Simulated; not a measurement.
# CaS (Oldhamite) under changes of volume

One of the cells (22.979 Å³/atom); the others are scaled copies at fixed shape and fractional positions:

```
CELL_PARAMETERS angstrom
0.00000 2.84300 2.84300
2.84300 0.00000 2.84300
2.84300 2.84300 0.00000
ATOMIC_POSITIONS crystal
Ca 0.00000 0.00000 0.00000
S 0.50000 0.50000 0.50000
```

```yaml
Program: an electronic-structure code
Functional: LDA
Potentials_or_basis: all-electron LAPW, scalar-relativistic
Cutoff: 166 eV (chosen from the basis error)
Basis_error_allowed: 0.001 eV/atom
k_mesh: 8 × 8 × 8
Occupations: fermi-dirac, width 0.05 eV
Spin: no spin polarisation
```

| volume (Å³/atom) | energy over the lowest point (meV/atom) | pressure (GPa) | gap on the mesh (eV) |
| --- | --- | --- | --- |
| 21.600 | 0.00 | -0.2 | 1.98 |
| 22.060 | 2.57 | -1.6 | 2.04 |
| 22.519 | 8.80 | -2.8 | 2.09 |
| 22.979 | 18.30 | -3.8 | 2.14 |
| 23.439 | 30.73 | -4.8 | 2.18 |
| 23.898 | 45.78 | -5.7 | 2.23 |
| 24.358 | ? | ? | ? |

Q: What does the run at 24.358 Å³/atom give?

A: Energy over the lowest point 63.18 meV/atom; pressure -6.4 GPa; gap on the mesh 2.26 eV.

Worked out: A Birch-Murnaghan fit of order 3 (a polynomial in V^(-2/3)) to the other rows has its minimum at 21.53 Å³/atom, just outside them, with B0 = V·E''(V) = 67 GPa and B' = 4.1. It gives 63.21 meV/atom at 24.358 Å³/atom, against the run's 63.18, and -dE/dV = -6.5 GPa, against -6.4. A straight line through the other rows of the gap, of slope 2.43 eV per unit of ln V, extrapolates to 2.28 eV, against the run's 2.26.

Energies are extrapolated to zero smearing.

A mesh can miss the band edges.

Run times: 7 timed runs behind this (LDA single point; inputs of 2 atoms) took 3.4 to 5 s of wall time each (median 3.5 s), on one thread of AMD EPYC 7R43 (Zen 3). Launch command: `dft run input.yaml --threads 1 --pin off --max-ram 3072MiB --backend cpu --events-out ev --progress --plain --runs-dir out`. The hosts were shared with other jobs. The program was a development build.
